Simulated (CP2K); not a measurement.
# GaP (P6_3mc) in CP2K: settings compared

The runs below take GaP through single point, with PBE, OLYP.

All numbers are computed with CP2K 2026.2; they aren't measurements. Logs are shortened: lines on timing, memory, paths and dates and some standing lists are left out, and cuts for length are marked.

### 1 The structure

Symmetry: P6_3mc, No. 186, hexagonal system. The conventional cell has a = 3.842 Å, b = 3.842 Å, c = 6.333 Å, α = 90.00°, β = 90.00°, γ = 120.00°. Ga (site symmetry 3m) has 4 P at 2.36 to 2.37 Å as nearest neighbours. P (site symmetry 3m) has 4 Ga at 2.36 to 2.37 Å as nearest neighbours.

Measurements of this composition are mostly on another form, of space group No. 216.

### 2 Single point, PBE

File gap_scf.inp:

```
&GLOBAL
  PROJECT gap_scf
  RUN_TYPE ENERGY_FORCE
  PRINT_LEVEL LOW
&END GLOBAL
&FORCE_EVAL
  METHOD QS
  STRESS_TENSOR ANALYTICAL
  &DFT
    BASIS_SET_FILE_NAME BASIS_MOLOPT_UZH
    POTENTIAL_FILE_NAME POTENTIAL_UZH
    &MGRID
      CUTOFF 675
      REL_CUTOFF 60
      NGRIDS 4
    &END MGRID
    &QS
      METHOD GPW
      EPS_DEFAULT 1.0E-10
    &END QS
    &KPOINTS
      SCHEME MONKHORST-PACK 8 8 4
      GAMMA_CENTERED T
      SYMMETRY T
      SYMMETRY_BACKEND SPGLIB
    &END KPOINTS
    &SCF
      SCF_GUESS ATOMIC
      EPS_SCF 1.0E-6
      MAX_SCF 100
      ADDED_MOS 14
      CHOLESKY OFF
      EPS_EIGVAL 1.0E-7
      &DIAGONALIZATION ON
        ALGORITHM STANDARD
      &END DIAGONALIZATION
      &MIXING ON
        METHOD BROYDEN_MIXING
        ALPHA 0.4
        BETA 1.5
        NBUFFER 8
      &END MIXING
      &SMEAR ON
        METHOD FERMI_DIRAC
        ELECTRONIC_TEMPERATURE [K] 580.226
      &END SMEAR
    &END SCF
    &XC
      &XC_FUNCTIONAL
        &GGA_X_PBE
        &END GGA_X_PBE
        &GGA_C_PBE
        &END GGA_C_PBE
      &END XC_FUNCTIONAL
    &END XC
    &PRINT
      &KPOINTS ON
      &END KPOINTS
      &MULLIKEN ON
      &END MULLIKEN
      &MO ON
        ENERGIES T
        OCCUPATION_NUMBERS T
        &EACH
          QS_SCF 0
        &END EACH
        ADD_LAST NUMERIC
      &END MO
      &LOWDIN ON
      &END LOWDIN
      &HIRSHFELD ON
        SHAPE_FUNCTION DENSITY
      &END HIRSHFELD
      &E_DENSITY_CUBE ON
        STRIDE 1
      &END E_DENSITY_CUBE
      &V_HARTREE_CUBE ON
        STRIDE 1
      &END V_HARTREE_CUBE
      &ELF_CUBE ON
        STRIDE 1
      &END ELF_CUBE
    &END PRINT
  &END DFT
  &SUBSYS
    &CELL
      A 3.8417188846 0.0000000000 0.0000000000
      B -1.9208594423 3.3270261483 0.0000000000
      C 0.0000000000 0.0000000000 6.3329327300
      PERIODIC XYZ
    &END CELL
    &COORD
      Ga  -0.0000000002 2.2180174323 0.0003450815
      Ga  1.9208594425 1.1090087160 3.1668114465
      P   -0.0000000002 2.2180174323 2.3681717595
      P   1.9208594425 1.1090087160 5.5346381245
    &END COORD
    &KIND Ga
      BASIS_SET TZVP-MOLOPT-PBE-GTH-q13
      POTENTIAL GTH-PBE-q13
    &END KIND
    &KIND P
      BASIS_SET TZVP-MOLOPT-PBE-GTH-q5
      POTENTIAL GTH-PBE-q5
    &END KIND
    &PRINT
      &ATOMIC_COORDINATES ON
      &END ATOMIC_COORDINATES
      &CELL ON
      &END CELL
    &END PRINT
  &END SUBSYS
  &PRINT
    &FORCES ON
    &END FORCES
    &STRESS_TENSOR ON
    &END STRESS_TENSOR
  &END PRINT
&END FORCE_EVAL
```

Potentials or basis: POTENTIAL_UZH Ga GTH-PBE-q13, P GTH-PBE-q5; TZVP-MOLOPT-PBE-GTH basis.

The run is started by

```sh
> OMP_NUM_THREADS=1 cp2k.psmp -i gap_scf.inp -o gap_scf.out
```

gap_scf.out:

```text

 CP2K| version string:                                       CP2K version 2026.2
 CP2K| Input file name                                               gap_scf.inp

 GLOBAL| Force Environment number                                              1
 GLOBAL| Basis set file name                                    BASIS_MOLOPT_UZH
 GLOBAL| Potential file name                                       POTENTIAL_UZH
 GLOBAL| MM Potential file name                                     MM_POTENTIAL
 GLOBAL| Coordinate file name                                      __STD_INPUT__
 GLOBAL| Method name                                                        CP2K
 GLOBAL| Project name                                                    gap_scf
 GLOBAL| Run type                                                   ENERGY_FORCE
 GLOBAL| FFT library                                                       FFTW3
[... 8 lines left out ...]
 GLOBAL| CPU model name                                                  UNKNOWN

 CELL| Volume [angstrom^3]:                                            80.944375
 CELL| Vector a [angstrom]:       3.842     0.000     0.000   |a| =     3.841719
 CELL| Vector b [angstrom]:      -1.921     3.327     0.000   |b| =     3.841719
 CELL| Vector c [angstrom]:       0.000     0.000     6.333   |c| =     6.332933
 CELL| Angle (b,c), alpha [degree]:                                    90.000000
 CELL| Angle (a,c), beta  [degree]:                                    90.000000
 CELL| Angle (a,b), gamma [degree]:                                   120.000000
 CELL| Numerically orthorhombic:                                              NO
 CELL| Periodicity                                                           XYZ

 CELL_REF| Volume [angstrom^3]:                                        80.944375
 CELL_REF| Vector a [angstrom     3.842     0.000     0.000   |a| =     3.841719
 CELL_REF| Vector b [angstrom    -1.921     3.327     0.000   |b| =     3.841719
 CELL_REF| Vector c [angstrom     0.000     0.000     6.333   |c| =     6.332933
 CELL_REF| Angle (b,c), alpha [degree]:                                90.000000
 CELL_REF| Angle (a,c), beta  [degree]:                                90.000000
 CELL_REF| Angle (a,b), gamma [degree]:                               120.000000
 CELL_REF| Numerically orthorhombic:                                          NO
 CELL_REF| Periodicity                                                       XYZ
[... 10 lines left out ...]

  Total number of            - Atomic kinds:                                   2
                             - Atoms:                                          4
                             - Shell sets:                                     4
                             - Shells:                                        34
                             - Primitive Cartesian functions:                 20
                             - Cartesian basis functions:                    116
                             - Spherical basis functions:                    102

  Maximum angular momentum of- Orbital basis functions:                        3
                             - Local part of the GTH pseudopotential:          0
                             - Non-local part of the GTH pseudopotential:      4

 MODULE QUICKSTEP: ATOMIC COORDINATES IN ANGSTROM

   Atom Kind Element         X             Y             Z       Z(eff)     Mass
      1    1 Ga   31     -0.000000      2.218017      0.000345  13.0000  69.7230
      2    1 Ga   31      1.920859      1.109009      3.166811  13.0000  69.7230
      3    2 P    15     -0.000000      2.218017      2.368172   5.0000  30.9738
      4    2 P    15      1.920859      1.109009      5.534638   5.0000  30.9738

 SCF PARAMETERS         Density guess:                                    ATOMIC
                        --------------------------------------------------------
                        max_scf:                                             100
                        max_scf_history:                                       0
                        max_diis:                                              4
[... 5 lines left out ...]
                        --------------------------------------------------------
                        level_shift [a.u.]:                             0.000000
                        added MOs                                        14    0
                        --------------------------------------------------------
                        Mixing method:                            BROYDEN_MIXING
                                                charge density mixing in g-space
                        --------------------------------------------------------
[... 9 lines left out ...]
 *******************************************************************************
 BRILLOUIN| K-point scheme                                        Monkhorst-Pack
 BRILLOUIN| K-Point grid                                             8    8    4
[... 44 lines left out ...]
 Number of molecular orbitals:                                                32

 Number of orbital functions:                                                102
 Number of independent orbital functions:                                    102

 SCF WAVEFUNCTION OPTIMIZATION

  Step     Update method      Time    Convergence         Total energy    Change
  ------------------------------------------------------------------------------
     1 NoMix/Diag. 0.40E+00    4.0     1.09688082      -162.6723409413 -1.63E+02
     2 Broy./Diag. 0.40E+00    4.3     0.03919189      -162.3018857119  3.70E-01
     3 Broy./Diag. 0.40E+00    4.4     0.08746156      -162.2652260275  3.67E-02
     4 Broy./Diag. 0.40E+00    4.3     0.00758193      -162.3628212518 -9.76E-02
     5 Broy./Diag. 0.40E+00    4.3     0.00553939      -162.4040041020 -4.12E-02
     6 Broy./Diag. 0.40E+00    4.3     0.00334466      -162.4143641348 -1.04E-02
     7 Broy./Diag. 0.40E+00    4.3     0.00093970      -162.4173050691 -2.94E-03
     8 Broy./Diag. 0.40E+00    4.3     0.00076702      -162.4271153321 -9.81E-03
     9 Broy./Diag. 0.40E+00    4.3     0.00014832      -162.4322181586 -5.10E-03
    10 Broy./Diag. 0.40E+00    4.3     0.00005219      -162.4325505582 -3.32E-04
    11 Broy./Diag. 0.40E+00    4.4     0.00006518      -162.4321594608  3.91E-04
    12 Broy./Diag. 0.40E+00    4.4     0.00000787      -162.4320363160  1.23E-04
    13 Broy./Diag. 0.40E+00    4.4     0.00000473      -162.4319924499  4.39E-05
    14 Broy./Diag. 0.40E+00    4.4     0.00000081      -162.4319912630  1.19E-06

  *** SCF run converged in    14 steps ***

  Electronic density on regular grids:        -35.9999999276        0.0000000724
  Core density on regular grids:               35.9999999966       -0.0000000034
  Total charge density on r-space grids:        0.0000000690
  Total charge density g-space grids:           0.0000000690

  Overlap energy of the core charge distribution:               0.00000000092630
  Self energy of the core charge distribution:               -227.37982056573898
  Core Hamiltonian energy:                                     65.60407481944181
  Hartree energy:                                              23.15951410519658
  Exchange-correlation energy:                                -23.81575962194382
  Electronic entropic energy:                                  -0.00000000086785
  Fermi energy:                                                 0.20000449757110

  Total energy:                                              -162.43199126298600
  Total energy (extrapolated to T->0):                       -162.43199126255209

 MO| EIGENVALUES AND OCCUPATION NUMBERS FOR K POINT 1
 MO|
 MO|  Index      Eigenvalue [a.u.]        Eigenvalue [eV]             Occupation
 MO|      1              -0.370260             -10.075277               2.000000
 MO|      2              -0.369964             -10.067227               2.000000
 MO|      3              -0.365750              -9.952573               2.000000
 MO|      4              -0.365158              -9.936463               2.000000
 MO|      5              -0.364936              -9.930427               2.000000
 MO|      6              -0.364821              -9.927297               2.000000
[... 530 lines left out ...]
 MO|     31               0.648958              17.659056               0.000000
 MO|     32               0.670387              18.242147               0.000000
 MO| Sum:                                                              36.000000
 MO| E(Fermi):            0.200004 a.u.          5.442399 eV
 MO| Band gap:            0.183414 a.u.          4.990958 eV

 [... the levels of further k-points ...]

 The electron density is written in Cube    file format to the file:

 gap_scf-ELECTRON_DENSITY-1_0.cube

 !-----------------------------------------------------------------------------!
                     Mulliken Population Analysis

 #  Atom  Element  Kind  Atomic population                           Net charge
       1     Ga       1         12.597111                              0.402889
       2     Ga       1         12.597109                              0.402891
       3     P        2          5.402890                             -0.402890
       4     P        2          5.402890                             -0.402890
 # Total charge                             36.000000                  0.000000

 !-----------------------------------------------------------------------------!

 !-----------------------------------------------------------------------------!
                           Hirshfeld Charges

  #Atom  Element  Kind  Ref Charge     Population                    Net charge
      1       Ga     1      13.000         12.837                         0.163
      2       Ga     1      13.000         12.837                         0.163
      3       P      2       5.000          5.163                        -0.163
      4       P      2       5.000          5.163                        -0.163

  Total Charge                                                           -0.000
 !-----------------------------------------------------------------------------!

 LOWDIN POPULATION ANALYSIS

 #  Atom  Element  Kind  Atomic population                           Net charge
       1     Ga       1         13.827884                             -0.827884
       2     Ga       1         13.822022                             -0.822022
       3     P        2          4.175466                              0.824534
       4     P        2          4.174629                              0.825371
 # Total charge                             36.000000                 -0.000000

               ----- ELF is computed on the real space grid -----

 ELF is written in Cube    file format to the file:

 gap_scf-ELF_S1-1_0.cube

 ENERGY| Total FORCE_EVAL ( QS ) energy [hartree]           -162.432001956740379

 FORCES| Atomic forces [hartree/bohr]
 FORCES|   Atom     x               y               z               |f|
 FORCES|      1  3.02345604E-07 -2.32621677E-07  1.79558011E-04   1.79558416E-04
 FORCES|      2 -3.02449661E-07  2.25477883E-07  1.79581297E-04   1.79581693E-04
 FORCES|      3 -2.55389740E-08 -4.38667098E-08 -9.15054318E-05   9.15054459E-05
 FORCES|      4  2.56444066E-08  5.10119428E-08 -9.15060200E-05   9.15060378E-05
 FORCES| Sum     1.37539639E-12  1.43862235E-12  1.76127856E-04
 FORCES| Total atomic force                                       1.76127856E-04

 STRESS| Analytical stress tensor [bar]
 STRESS|                        x                   y                   z
 STRESS|      x        2.95561524976E+04  -1.57194113771E+00   1.59926698701E-04
 STRESS|      y       -1.57194113771E+00   2.95545432942E+04   1.62490543656E-03
 STRESS|      z        1.59926698701E-04   1.62490543656E-03   2.91006112849E+04
 STRESS| 1/3 Trace                                             2.94037690255E+04
 STRESS| Determinant                                           2.54199248250E+13

 STRESS| Eigenvectors and eigenvalues of the analytical stress tensor [bar]
 STRESS|                        1                   2                   3
 STRESS| Eigenvalues   2.91006112849E+04   2.95535820016E+04   2.95571137902E+04
 STRESS|      x          -0.000000363426      0.521711557264      0.853121943814
 STRESS|      y          -0.000003580881      0.853121943808     -0.521711557262
 STRESS|      z           0.999999999994      0.000003244532     -0.000001558140
```

Wall time 83 s (1 thread of Arm Neoverse V2, shared host); peak memory 0.56 GiB.

Results:

```
Free energy            : -4419.9996 eV
Pressure               : 2.9 GPa
Largest force          : 0.009 eV/Å
Band gap on the k mesh : 1.37 eV, direct
Mulliken charges       : Ga +0.40; P -0.40 e
Hirshfeld charges      : Ga +0.16; P -0.16 e
```

Forces on the atoms (eV/Å):
```
Ga   0.000  0.000  0.009
Ga   0.000  0.000  0.009
P    0.000  0.000 -0.005
P    0.000  0.000 -0.005
```

Caveat: Mulliken charges move with the basis; the basis of atomic orbitals isn't converged, which shifts pressures, moduli and gaps.

### 3 Single point, OLYP

gap_scf.inp: that of step 2 with these lines changed.

```diff
@@ -49,6 +49,6 @@
       &XC_FUNCTIONAL
-        &GGA_X_PBE
-        &END GGA_X_PBE
-        &GGA_C_PBE
-        &END GGA_C_PBE
+        &GGA_X_OPTX
+        &END GGA_X_OPTX
+        &GGA_C_LYP
+        &END GGA_C_LYP
       &END XC_FUNCTIONAL
```

Potentials or basis: POTENTIAL_UZH Ga GTH-PBE-q13, P GTH-PBE-q5; TZVP-MOLOPT-PBE-GTH basis.

The run is started by

```sh
> OMP_NUM_THREADS=1 cp2k.psmp -i gap_scf.inp -o gap_scf.out
```

It took 1.7 min on 1 thread of Arm Neoverse V2, shared host; peak memory 0.55 GiB.

It converged, with:

```yaml
Free_energy: -4423.9925 eV
Pressure: 3.0 GPa
Largest_force: 0.012 eV/Å
Band_gap_on_the_k_mesh: 1.56 eV, direct
Mulliken_charges: Ga +0.64; P -0.64 e
Hirshfeld_charges: Ga +0.18; P -0.18 e
```

Forces on the atoms (eV/Å):
```
Ga  -0.002  0.001  0.012
Ga   0.002 -0.001  0.012
P    0.000  0.000  0.007
P    0.000  0.000  0.007
```

Stress tensor (GPa, compression positive):
```
3.17 0.00 0.00
0.00 3.18 0.00
0.00 0.00 2.72
```

Levels at points of the mesh, in eV from the valence-band top:
```csv
k point,band 14,band 15,band 16,band 17,band 18,band 19,band 20,band 21,band 22,band 23
"(0.00, 0.00, 0.00)",-1.23,-1.23,-0.18,0.00,0.00,1.56,1.97,3.79,3.79,4.17
"(0.00, 0.00, 0.50)",-3.96,-0.69,-0.69,-0.69,-0.69,2.31,2.31,4.57,4.57,4.57
"(0.00, 0.50, 0.00)",-5.62,-4.11,-2.71,-2.37,-1.20,1.83,3.05,4.15,4.83,6.06
"(0.00, 0.50, 0.50)",-6.63,-2.15,-2.15,-2.07,-2.07,1.96,1.96,3.31,3.31,7.15
```

Caveat: Mulliken charges move with the basis; the potentials were made for another functional, which shifts forces and pressure; the basis of atomic orbitals isn't converged, which shifts pressures, moduli and gaps. A k mesh can miss the band edges.
